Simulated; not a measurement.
KOH (P2_1) from a database structure, relaxed with r2SCAN, was run in a PAW code under altered settings. All numbers are computed, without spin polarisation but where a row says otherwise.

```xyz
6
Lattice="3.9228 0.0000 -0.0225 0.0000 3.9659 0.0000 -1.9189 0.0000 5.2506" Properties=species:S:1:pos:R:3 pbc="T T T"
K     0.0141    0.9468    1.4646
K     1.9898    2.9297    3.7635
H     0.0395    0.4072    4.8824
H     1.9644    2.3902    0.3457
O     0.0280    1.0278    4.1336
O     1.9759    3.0107    1.0945
```

The base run's other keys:
```yaml
kpoints:
  mp_grid: { grid: [4, 4, 2] }
hamiltonian:
  xc: hse06
scf:
  occupations: { method: fixed }
  n_extra_bands: 5
```

It takes 15 iterations with 1615 plane waves at 420 eV and 18 k points, and leaves a mean stress of +0.55 GPa. The gap over this mesh is 5.603 eV. It ran on 4 threads of Intel(R) Xeon(R) Processor @ 2.50GHz (Skylake/Cascade Lake), on a shared host.

Outcomes, with energy and stress as changes against the base:
```tsv
setting	outcome	ΔF (meV/atom)	Δ mean stress (GPa)	gap on the mesh (eV)	iterations	wall time
PBE hybrid, exx coeff 1.0, omega 0.1 1/Å	converged	–	-4.7	12.483	22	52 s
kpoints.mp_grid.shift: [0.5, 0.5, 0.5]	converged	0.0	0.0	6.699	15	26 s
```
A dash marks a value that wasn't obtained or can't be compared. Stress is positive in compression. The base took 38 s. The base's mesh is coarse for a hybrid, so its own values aren't converged.

- PBE hybrid, exx coeff 1.0, omega 0.1 1/Å. That is 100 % exact exchange, screened with ω = 0.1 1/Å, against HSE06's 25 % screened at 0.208 1/Å. The mean stress moves by -4.7 GPa and the gap on the mesh by +6.880 eV (to 12.483). Totals of different functionals aren't comparable. The program warns that on this mesh the truncation of the exchange isn't bounded, so part of the change can be an error of the mesh.
- kpoints.mp_grid.shift: [0.5, 0.5, 0.5]. The free energy moves by 0.0 meV an atom, the mean stress by 0.0 GPa and the gap on the mesh by +1.096 eV (to 6.699). The gap changes mostly because other points are sampled; a mesh that misses a band edge overestimates it.

The program warns that its thresholds are loose for a hybrid's stress.

The meshes of the hybrids are coarse, so their gaps aren't converged to the digits shown.
